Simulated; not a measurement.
**AlGaN2: an axial (c/a) deformation path**

The task here is to estimate one member of a computed series from the others.

Method: DFT LDA, scalar-relativistic, plane waves, PAW.

## Starting point

It takes space group P3m1 (No. 156, trigonal). The conventional cell has a = 3.145 Å, b = 3.145 Å, c = 5.097 Å, α = 90.00°, β = 90.00°, γ = 120.00°. Around Al (site symmetry 3m) lie 4 N at 1.89 to 1.90 Å. Around Ga (site symmetry 3m) lie 4 N at 1.93 to 1.96 Å. Around N (site symmetry 3m) lie 3 Al at 1.90 Å and 1 Ga at 1.96 Å. N (site symmetry 3m) has 1 Al at 1.89 Å and 3 Ga at 1.93 Å as nearest neighbours.

Structure file:

```cif
data_structure
_symmetry_space_group_name_H-M 'P 1'
_symmetry_Int_Tables_number 1
_cell_length_a 3.1453
_cell_length_b 3.1453
_cell_length_c 5.0969
_cell_angle_alpha 90.000
_cell_angle_beta 90.000
_cell_angle_gamma 120.000
_cell_volume 43.67
loop_
_atom_site_label
_atom_site_type_symbol
_atom_site_fract_x
_atom_site_fract_y
_atom_site_fract_z
_atom_site_occupancy
Al1 Al 0.00000 0.00000 0.99926 1
Ga1 Ga 0.66667 0.33333 0.49717 1
N1 N 0.66667 0.33333 0.11180 1
N2 N 0.00000 0.00000 0.62816 1
```

It goes back to an entry of the Materials Project, which need not be the stable form.

No relaxation comes first: the listed cell is the starting point.

The first run:

At fixed volume and fractional coordinates, lengths along (0.000, 0.000, 1.000) are scaled against those across it; ρ is that ratio over its starting value.

input.yaml reads:

```yaml
crystal:
  lattice:
    - [3.3203716969, 0.0, 0.0]
    - [-1.6601858484, 2.8755262395, 0.0]
    - [0.0, 0.0, 4.573529968]
  atoms:
    - { symbol: Al, position: [0.0, 0.0, 0.99926377] }
    - { symbol: Ga, position: [0.6666666667, 0.3333333333, 0.49717421] }
    - { symbol: "N", position: [0.6666666667, 0.3333333333, 0.11180364] }
    - { symbol: "N", position: [0.0, 0.0, 0.62815839] }
basis:
  ecutwfc: 420
kpoints:
  mp_grid: { grid: [9, 9, 6] }
hamiltonian:
  xc: lda
scf:
  occupations: { method: gaussian, width: 0.05 }
output:
  forces: true
  stress: true
  eigenvalues: true
```

On the command line:

```console
> dft run input.yaml --threads 1 --pin off --max-ram 1228MiB --backend cpu --events-out ev --progress --plain --runs-dir out
```

Among the steps run: At ρ = 0.850; Point ρ = 1.200; At ρ = 0.920; ρ = 1.100.

One of the session's tables, all rows but one given; the rest of the session is left out.

It belongs to the step «The scan collected». 

```
    ρ  ΔE (meV/atom)  pressure (GPa)  gap on the mesh (eV)
0.850          252.8             2.2                  2.68
0.920              ?               ?                     ?
1.000            0.0            -5.0                  2.89
1.100           75.4            -2.4                  2.36
1.200          266.6             3.6                  1.36
```

Estimate the missing values for ρ = 0.920.

Worked estimate for «ΔE (meV/atom)». A straight line through the neighbours (0.850, 252.8) and (1.000, 0.0) gives 252.8 + (0.0 − 252.8) × (0.920 − 0.850) / (1.000 − 0.850) = 134.8; a parabola fitted to 3 rows on both sides gives 80.2.

**Answer.** ΔE (meV/atom): 64.5; pressure (GPa): -3.3; gap on the mesh (eV): 2.83. In «ΔE (meV/atom)» the line misses by +70.3 and the parabola by +15.7.

Cost: 4 of the runs behind this (LDA single point; inputs of 4 atoms) needed 4.3 to 4.8 s of wall time each, on one thread of Intel Xeon Platinum 8488C (Sapphire Rapids). The hosts were shared with other jobs. The program was a development build.
